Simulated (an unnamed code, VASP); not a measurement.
## One calculation of AlPt, two programs

```
CELL_PARAMETERS angstrom
3.02844 0.00000 0.00000
0.00000 3.02844 0.00000
0.00000 0.00000 3.02844
ATOMIC_POSITIONS crystal
Pt 0.50000 0.50000 0.50000
Al 0.00000 0.00000 0.00000
```

Change from the starting cell: volume scaled by 0.94.

Alike in both runs: task single point; functional PBE; k mesh 9 × 9 × 9; occupations fermi-dirac, width 0.05 eV; no spin polarisation.

```csv
,VASP,unnamed code
version,VASP 6.6.1,unnamed code
potentials or method,"VASP PAW PBE potentials, release 64 (Pt, Al)",unnamed-code PAW
plane-wave cutoff (eV),520,420
valence electrons in the cell,13,21
```

```tsv
	VASP	unnamed code	unnamed code less VASP
gap on the k mesh at the Fermi level (eV)	none	none	-
pressure (GPa)	12.8	12.9	+0.14
```

A gap of «none» marks a metal or a gap that the smearing closes. The two sets of potentials don't hold the same shells in valence.

The runs have no spin-orbit coupling, so splittings on Pt are missing.

Time and hardware:

|  | VASP | unnamed code |
| --- | --- | --- |
| wall time | not given | 0.8 s |
| run on | 1 core | 2 threads |
| processor | AMD EPYC 9R45 (Zen 5) | Intel Xeon at 2.7 GHz |
| launch command | `mpirun -np 1 vasp_std > vasp.out` | `dft run input.yaml --threads 2 --pin off --max-ram 5120MiB --backend cpu --events-out ev --progress --plain --runs-dir out` |

Each run was timed once on a shared host, so it is rough. A time includes anything else that the run computed. The unnamed code was a development build.
